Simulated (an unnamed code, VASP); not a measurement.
**InP: VASP beside the unnamed code**

```
In P
1.0
     0.01099    2.93050    2.93050
     2.93050    0.01099    2.93050
     2.94149    2.94149    0.00000
In P
1 1
Direct
  0.00000 0.00000 0.00000
  0.75000 0.75000 0.75000
```

Change from the starting cell: strain +0.0075 x Voigt [0, 0, 0, 0, 0, 1], atoms carried along.

Alike in both runs: task single point; functional PBE; k mesh 8 × 8 × 8; occupations gaussian, width 0.05 eV; no spin polarisation.

|  | VASP | unnamed code |
| --- | --- | --- |
| version | VASP 6.6.1 | unnamed code |
| potentials or method | VASP PAW PBE potentials, release 64 (In_d, P) | scalar-relativistic, plane waves, PAW |
| plane-wave cutoff (eV) | 520 | 420 |
| valence electrons in the cell | 18 | 18 |

|  | VASP | unnamed code | unnamed code less VASP |
| --- | --- | --- | --- |
| gap on the k mesh at the Fermi level (eV) | 0.70 | 0.70 | +0.004 |
| least direct gap on the mesh (eV) | 0.70 | 0.70 | +0.004 |
| pressure (GPa) | 3.3 | 3.3 | +0.06 |
| largest component of the traceless stress (GPa) | 0.54 | 0.54 | +0.002 |
| rms of the force components (eV/Å) | 0.038 | 0.038 | +0.0004 |

Atom by atom the forces differ by 0.000 eV/Å (rms over components). The functional is the same, so the differences come from potentials, cutoffs and numerics.

Caveats: spin-orbit coupling is left out, which moves the levels of the heavy elements.

Time and hardware:

|  | VASP | unnamed code |
| --- | --- | --- |
| wall time | not given | 11 s |
| run on | 1 core | 1 thread |
| processor | Intel Xeon Platinum 8259CL (Skylake/Cascade Lake) | Arm Neoverse V1 |
| launch command | `mpirun -np 1 vasp_std > vasp.out` | `dft run input.yaml --threads 1 --pin off --max-ram 2560MiB --backend cpu --events-out ev --progress --plain --runs-dir out` |

Each time is that of a single run on a host shared with other jobs, which can slow it. A run may also have computed things that aren't shown. The unnamed code was a development build.
